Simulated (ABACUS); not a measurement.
## NbAl3 under changes of volume

One of the cells (15.774 Å³/atom); the others are scaled copies at fixed shape and fractional positions:

```
Nb Al
1.0
    -1.91698    1.91698    4.29245
     1.91698   -1.91698    4.29245
     1.91698    1.91698   -4.29245
Nb Al
1 3
Direct
  0.00000 0.00000 0.00000
  0.25000 0.75000 0.50000
  0.75000 0.25000 0.50000
  0.50000 0.50000 0.00000
```

The cell comes from a database or a generator and needn't be the stable form of this composition.

- Program: ABACUS 3.10.1
- Functional: PBE
- Potentials or basis: PseudoDojo NC SR 0.4.1 PBE standard
- Cutoff: 1116 eV
- Density cutoff: 4463 eV
- Basis: plane waves
- k mesh: 10 × 10 × 10
- Occupations: fermi-dirac, width 0.05 eV
- Spin: no spin polarisation

| volume (Å³/atom) | energy over the lowest point (meV/atom) | pressure (GPa) |
| --- | --- | --- |
| 14.828 | 37.80 | 11.2 |
| 15.143 | ? | ? |
| 15.459 | 7.20 | 4.6 |
| 15.774 | 0.96 | 1.8 |
| 16.089 | 0.00 | -0.8 |
| 16.405 | 3.81 | -3.1 |
| 16.720 | 11.94 | -5.2 |

Q: What does the run at 15.143 Å³/atom give?

A: Energy over the lowest point 19.28 meV/atom; pressure 7.7 GPa.

Worked out: A Birch-Murnaghan fit of order 3 (a polynomial in V^(-2/3)) to the other rows has its minimum at 15.99 Å³/atom with B0 = V·E''(V) = 127 GPa and B' = 4.0 at fixed shape and positions, which overstates the stiffness. It gives 19.30 meV/atom at 15.143 Å³/atom, against the run's 19.28, and -dE/dV = 7.7 GPa, against 7.7.

Energies are extrapolated to zero smearing.

Caveats: there are fewer bands than atomic start orbitals, so a level may be missed at k points of high symmetry.

Time and hardware: 7 timed runs behind this (PBE equation of state; inputs of 4 atoms) took 51 to 60 s of wall time each (median 55 s), on 4 MPI ranks of Intel Xeon Platinum 8488C (Sapphire Rapids). Launch command: `OMP_NUM_THREADS=1 mpirun -np 4 abacus > log`. The hosts were shared with other jobs, which can slow a run.
